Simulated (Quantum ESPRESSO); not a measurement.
**BaH2: dielectric tensor and Born charges under several settings**

```
Ba H
1.0
     4.46203    0.00000    0.00000
    -2.23101    3.86423    0.00000
     0.00000    0.00000    6.05529
Ba H
2 4
Cartesian
  0.0000 2.5762 1.5138
  2.2310 1.2881 4.5415
  0.0000 0.0000 0.0000
  0.0000 0.0000 3.0276
  2.2310 1.2881 1.5138
  0.0000 2.5762 4.5415
```

The cell comes from a database or a generator and needn't be the stable form of this composition.

All runs used Quantum ESPRESSO 7.5; k mesh 6 × 6 × 4, shifted; given cell; no spin polarisation; cutoff 612 eV; occupations smeared at first, fixed for the response.

```csv
level,potentials,pressure (GPa),ε∞ (diagonal),Born charge of atom 1 (e),sum of the Born charges (e)
LDA,GBRV 1.5 LDA,-3.3,"5.57, 5.57, 4.90",2.28,-0.02
PBEsol,GBRV 1.5 PBEsol,-2.1,"5.44, 5.44, 4.80",2.28,-0.01
WC,GBRV 1.5 PBE,-2.2,"5.40, 5.40, 4.77",2.28,-0.01
BLYP,GBRV 1.5 PBE,1.5,"4.83, 4.83, 4.31",2.35,0.00
AM05,GBRV 1.5 PBE,?,?,?,?
```

Problem. What stands in the row left open?

Solution. Pressure -1.4 GPa; ε∞ 5.42, 5.42, 4.78; Born charge of atom 1 2.29 e; sum of the Born charges -0.01 e.

Caveats: the potentials were made for another functional, which shifts forces and pressure (some runs); the cell is more than 3 GPa from zero pressure, which shifts response properties (some runs).

For the row left open. Caveat: the potentials were made for another functional, which shifts forces and pressure.

Timing: 5 timed runs behind this (inputs of 6 atoms) needed 4.3 to 4.7 min of wall time each (median 4.4 min), on one thread of Arm Neoverse V1. The hosts were shared, so the times are rough.
